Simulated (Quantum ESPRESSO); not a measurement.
**CrB2 under changes of volume**

One of the cells (7.817 Å³/atom); the others are scaled copies at fixed shape and fractional positions:

```
CELL_PARAMETERS angstrom
2.97000 0.00000 0.00000
-1.48500 2.57210 0.00000
0.00000 0.00000 3.07000
ATOMIC_POSITIONS crystal
Cr 0.00000 0.00000 0.00000
B 0.66667 0.33333 0.50000
B 0.33333 0.66667 0.50000
```

- Program: Quantum ESPRESSO 7.5
- Functional: PBEsol
- Potentials or basis: GBRV 1.5 PBEsol
- Cutoff: 612 eV
- Density cutoff: 4898 eV
- k mesh: 10 × 10 × 9
- Occupations: fermi-dirac, width 0.05 eV
- Spin: collinear spin, ferromagnetic start
- Starting moments: [3.0, 0.0, 0.0] μB

| volume (Å³/atom) | energy over the lowest point (meV/atom) | pressure (GPa) | moment (μB per cell) |
| --- | --- | --- | --- |
| 7.348 | 2.11 | 5.0 | 0.87 |
| 7.505 | 0.00 | -1.0 | 0.98 |
| 7.661 | 3.23 | -6.0 | 1.12 |
| 7.817 | ? | ? | ? |
| 7.974 | 23.74 | -15.1 | 1.31 |
| 8.130 | 40.43 | -18.8 | 1.39 |
| 8.286 | 60.37 | -21.4 | 1.58 |

What does the run at 7.817 Å³/atom give?

Energy over the lowest point 11.21 meV/atom; pressure -10.7 GPa; moment 1.23 μB per cell.

Worked out: A Birch-Murnaghan fit of order 3 (a polynomial in V^(-2/3)) to the other rows has its minimum at 7.49 Å³/atom with B0 = V·E''(V) = 266 GPa and B' = 3.7 at fixed shape and positions, which overstates the stiffness. It gives 11.28 meV/atom at 7.817 Å³/atom, against the run's 11.21, and -dE/dV = -10.6 GPa, against -10.7. A parabola through the other rows of the moment, of slope 0.717 μB per Å³/atom there, gives 1.20 μB, against the run's 1.23.

Energies are extrapolated to zero smearing.

Caveats: a cell with one magnetic atom can't hold antiferromagnetic order, which such compounds often take.

Time and hardware: 7 timed runs behind this (PBEsol single point; inputs of 3 atoms) took 20 to 25 s of wall time each (median 22 s), on 2 MPI ranks of Arm Neoverse V2. Launch command: `OMP_NUM_THREADS=1 mpirun -n 2 pw.x -nk 2 -in pw.in > pw.out`. The hosts were shared with other jobs, which can slow a run.
